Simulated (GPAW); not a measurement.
Runs of GPAW 26.7.0 on TiS2. The structure is trigonal, space group P-3m1 (No. 164). Conventional cell: a = 3.412 Å, b = 3.412 Å, c = 5.695 Å, α = 90.00°, β = 90.00°, γ = 120.00°. Around Ti (site symmetry -3m) lie 6 S at 2.43 Å. S (site symmetry 3m) has 3 Ti at 2.43 Å as nearest neighbours. 

| task | level | potentials or basis | cell | band path | band points | eigensolver | optimizer | fmax | gap on the mesh (eV) | pressure (GPa) | relaxed volume (Å³/atom) | largest force (eV/Å) |
| --- | --- | --- | --- | --- | --- | --- | --- | --- | --- | --- | --- | --- |
| band structure | LDA | the program's PAW data sets (release 1.2.1) made for this functional, pw | as given | GMKGALHA,LM,KH | 100 | - | - | - | - | (b) | - | 0.39 |
| relaxation of cell and atoms | BLYP | PAW data sets generated in the run's folder for this functional, pw | relaxed | - | - | davidson | FIRE | 0.02 eV/Å | (c) | 0.1 | 23.90 | 0.02 |
| band structure | BLYP | PAW data sets generated in the run's folder for this functional, pw | as given | GMKGALHA,LM,KH | 80 | davidson | - | - | - | 5.0 | - | (a) |
| relaxation of cell and atoms | revPBE | the program's PAW data sets (release 1.2.1) made for this functional, pw | relaxed | - | - | - | BFGS | 0.01 eV/Å | 0.15 | 0.0 | 24.59 | - |

Alike in all rows: no spin polarisation; k mesh 9 × 9 × 5; cutoff (eV) 600; smearing fermi-dirac 0.05 eV.

Question: Fill in the values left out.

Answer: (a) 0.04; (b) -6.3; (c) 0.24.

Caveats: the real-space grid changes only in steps as the cell moves (some runs); the volume moved by over 15 % at a fixed basis, so the end points are rough (some runs); an odd mesh through Γ misses points on the zone boundary, where band edges often lie (some runs); this functional lacks dispersion, which binds the layers, so the pressure and a relaxed spacing across them are unreliable, and here the layers came unbound (some runs); the volume moved by +25 % from the deposited cell, more than functionals usually miss (some runs); the volume moved by +28 % from the deposited cell, more than functionals usually miss (some runs).

Runs at the PBE level aren't shown here.

Wall time of the runs with 3 atoms in the input: BLYP band structure, 78 s; LDA band structure, 95 s; revPBE cell relaxation, 11 min; BLYP cell relaxation, 24 min. They ran on one thread of Arm Neoverse V1. Each time covers all that its run computed. The hosts were shared with other jobs, which can slow a run.
